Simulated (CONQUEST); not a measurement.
Runs of CONQUEST 1.3 on TlCl. Symmetry: Pm-3m, No. 221, cubic system. The conventional cell has a = 3.834 Å, b = 3.834 Å, c = 3.834 Å, α = 90.00°, β = 90.00°, γ = 90.00°. Around Tl (site symmetry m-3m) lie 8 Cl at 3.32 Å. Cl (site symmetry m-3m) has 8 Tl at 3.32 Å as nearest neighbours. 

```csv
task,level,potentials or basis,spin,cell,k mesh,smearing,other keys,gap on the mesh (eV),pressure (GPa),moment (μB)
single point,revPBE,"PseudoDojo NC PBE, DZP, grid cutoff 80 Ha","collinear, ferromagnetic start",as given,5 × 5 × 5,fermi-dirac 0.027 eV,-,3.07,2.6,0.00
band structure,revPBE,"PseudoDojo NC PBE, DZP, grid cutoff 80 Ha","collinear, ferromagnetic start",as given,5 × 5 × 5,fermi-dirac 0.027 eV,-,-,-,0.00
single point,WC,"PseudoDojo NC PBEsol, SZP, grid cutoff 120 Ha","collinear, zero start",volume scaled by 1.15,4 × 4 × 4,fermi-dirac 0.05 eV,-,(a),-3.9,0.00
single point,LDA-VWN,"PseudoDojo NC LDA, DZP, grid cutoff 120 Ha","collinear, random start",volume scaled by 0.92,5 × 5 × 5,methfessel-paxton of order 1 0.2 eV,-,(b),-0.8,0.00
```

Estimate the missing entries.

(a) 2.32; (b) 2.80.

Caveats: the basis of atomic orbitals isn't converged, which shifts pressures, moduli and gaps; the potentials were made for another functional, which shifts forces and pressure (some runs); spin-orbit coupling is left out, which as a rule narrows the gap of such compounds by several tenths of an eV (some runs); an odd mesh through Γ misses points on the zone boundary, where band edges often lie (some runs); spin-orbit coupling is left out, which moves the levels of the heavy elements (some runs); the atomic basis is small (some runs).

A k mesh can miss the band edges, and the runs leave out spin-orbit coupling on Tl.

Runs at the PBE level aren't shown here.

Wall times: revPBE band structure, 5.1 s; WC single point, 16 s; LDA-VWN single point, 25 s; revPBE single point, 25 s. They ran on one thread of Intel Xeon Platinum 8559C (Emerald Rapids). Launch command of the longest: `OMP_NUM_THREADS=1 Conquest`. The times give a sense of scale, and aren't a controlled comparison. The hosts were shared, so the times are rough.
